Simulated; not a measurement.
(110) slab cut from the bulk of WO₂, P4_2/mnm (No. 136); the slab's formula is WO2:

```xyz
24
Lattice="2.6697 0.0000 0.0000 0.0000 7.0077 0.0000 0.0000 0.0000 28.5904" Properties=species:S:1:pos:R:3 pbc="T T T"
O     0.0000    0.0000    7.5000
W     0.0000    3.5038    9.0395
W     1.3349    0.0000    9.0395
O     1.3349    1.9644    9.0395
O     1.3349    5.0433    9.0395
O     0.0000    0.0000   10.5789
O     0.0000    3.5038   11.0038
W     0.0000    0.0000   12.5433
W     1.3349    3.5038   12.5433
O     1.3349    5.4682   12.5433
O     1.3349    1.5395   12.5433
O     0.0000    3.5038   14.0828
O     0.0000    0.0000   14.5077
W     0.0000    3.5038   16.0471
W     1.3349    0.0000   16.0471
O     1.3349    1.9644   16.0471
O     1.3349    5.0433   16.0471
O     0.0000    0.0000   17.5866
O     0.0000    3.5038   18.0115
W     0.0000    0.0000   19.5510
W     1.3349    3.5038   19.5510
O     1.3349    5.4682   19.5510
O     1.3349    1.5395   19.5510
O     0.0000    3.5038   21.0904
```

All numbers below come from DFT PBEsol, scalar-relativistic, plane waves, PAW. Settings: cutoff 420 eV, Γ-centred mesh 13×5×1 on the computed 24-atom cell, Gaussian smearing of 0.10 eV; no spin polarisation. The cell repeats along c with a dipole correction in the vacuum.

Question: What forces act on the atoms?

Answer:
```tsv
atom	Fx (eV/Å)	Fy (eV/Å)	Fz (eV/Å)
O1	0.000	0.000	3.326
W2	0.000	0.000	2.254
W3	0.000	0.000	-4.130
O4	0.000	0.057	-0.185
O5	0.000	-0.057	-0.185
O6	0.000	0.000	0.310
O7	0.000	0.000	-1.168
W8	0.000	0.000	-0.043
W9	0.000	0.000	-0.062
O10	0.000	-0.023	-0.049
O11	0.000	0.023	-0.049
O12	0.000	0.000	-0.250
O13	0.000	0.000	0.250
W14	0.000	0.000	0.043
W15	0.000	0.000	0.062
O16	0.000	-0.023	0.049
O17	0.000	0.023	0.049
O18	0.000	0.000	1.168
O19	0.000	0.000	-0.310
W20	0.000	0.000	-2.254
W21	0.000	0.000	4.130
O22	0.000	0.057	0.185
O23	0.000	-0.057	0.185
O24	0.000	0.000	-3.326
```

Spin–orbit coupling is left out, which can shift energies with elements as heavy as these. Spin polarisation was left out, and a magnetic state may lie lower.

Cost: 1 run of about 2 core-minutes, on Intel Xeon 6975P-C (Granite Rapids) (shared hosts).